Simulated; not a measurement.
## Varying the input for SrAs2Ru2

All trials start from this input:

```yaml
crystal:
  lattice:
    - [-2.0874049957, 2.0874049957, 5.7004824007]
    - [2.0874049957, -2.0874049957, 5.7004824007]
    - [2.0874049957, 2.0874049957, -5.7004824007]
  atoms:
    - { symbol: Sr, position: [0.0, 0.0, 0.0] }
    - { symbol: As, position: [0.64322202, 0.64322202, 0.0] }
    - { symbol: As, position: [0.35677798, 0.35677798, 0.0] }
    - { symbol: Ru, position: [0.25, 0.75, 0.5] }
    - { symbol: Ru, position: [0.75, 0.25, 0.5] }
basis:
  ecutwfc: 420
kpoints:
  mp_grid: { grid: [6, 6, 6] }
hamiltonian:
  xc: pbe
scf:
  occupations: { method: gaussian, width: 0.1 }
output:
  forces: true
  stress: true
  eigenvalues: true
```

Command:

```bash
dft run input.yaml --threads 1 --pin off --max-ram 1331MiB --backend cpu --events-out ev --progress --plain --runs-dir out
```

The run converges in 9 SCF iterations on 30 irreducible k-points: pressure 2.27 GPa, largest force 0.386 eV/Å, no gap.

These settings were drawn at random to show what each does; none of the numbers is a converged property of the crystal. Each trial's input is given as a difference from the reference's; energies are extrapolated to zero smearing where there is one, and pressure is positive in compression.

**Question.** Trial 1:

```diff
 hamiltonian:
-  xc: pbe
+  xc: pbesol
```

How does this run end?

**Answer.** The run converges in 10 SCF iterations on 30 irreducible k-points: pressure -2.55 GPa, largest force 0.063 eV/Å, no gap.

**Question.** Trial 2:

```diff
 hamiltonian:
-  xc: pbe
+  xc: revpbe
```

What happens?

**Answer.** The run converges in 8 SCF iterations on 30 irreducible k-points: pressure 4.14 GPa, largest force 0.466 eV/Å, no gap. Forces of revPBE on these PAW sets can be off by 10 %.

Wall times with 5 atoms in the input: revPBE single point, 14 s; PBEsol single point, 15 s; PBE single point, 15 s. They ran on one thread (processor not recorded). This isn't a like-for-like benchmark. The program was a development build.
